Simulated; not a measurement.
# Sr3SnO (Pm-3m): equation of state

Aim: energy against volume of Sr3SnO in PBE, for its equilibrium volume and stiffness.

All numbers are computed with an electronic-structure code; they aren't measurements. Logs are shortened: lines on timing, memory, paths and dates and some standing lists are left out, and cuts for length are marked.

**1. Starting point**

The structure is cubic, space group Pm-3m (No. 221). Conventional cell: a = 5.120 Å, b = 5.120 Å, c = 5.120 Å, α = 90.00°, β = 90.00°, γ = 90.00°. Sn (site symmetry m-3m) has 12 Sr at 3.62 Å as nearest neighbours. Sr (site symmetry 4/mmm) has 2 O at 2.56 Å as nearest neighbours. O (site symmetry m-3m) has 6 Sr at 2.56 Å as nearest neighbours.

**2. Equation of state, PBE**

Potentials or basis: all-electron LAPW, scalar-relativistic.

This step only gathers the single runs of the series.

What came out:

```yaml
Equilibrium_volume: 27.68 Å³/atom
Bulk_modulus: 44 GPa
Pressure_derivative_of_the_bulk_modulus: 4.3
```

Energy against volume, from the lowest point:
```tsv
volume (Å³/atom)	energy (meV/atom)
25.233	34.69
25.770	20.24
26.307	9.93
26.844	3.37
27.380	0.17
27.917	0.00
28.454	2.57
```

PBE usually gives volumes a little too large and moduli too small. Zero-point motion and thermal expansion aren't in these numbers.

Cost: the PBE equation of state behind this (5 atoms in its input) needed 22 s (wall time) on 4 threads of Intel Xeon 6975P-C (Granite Rapids). The host was shared, so the time is rough. The program was a development build.
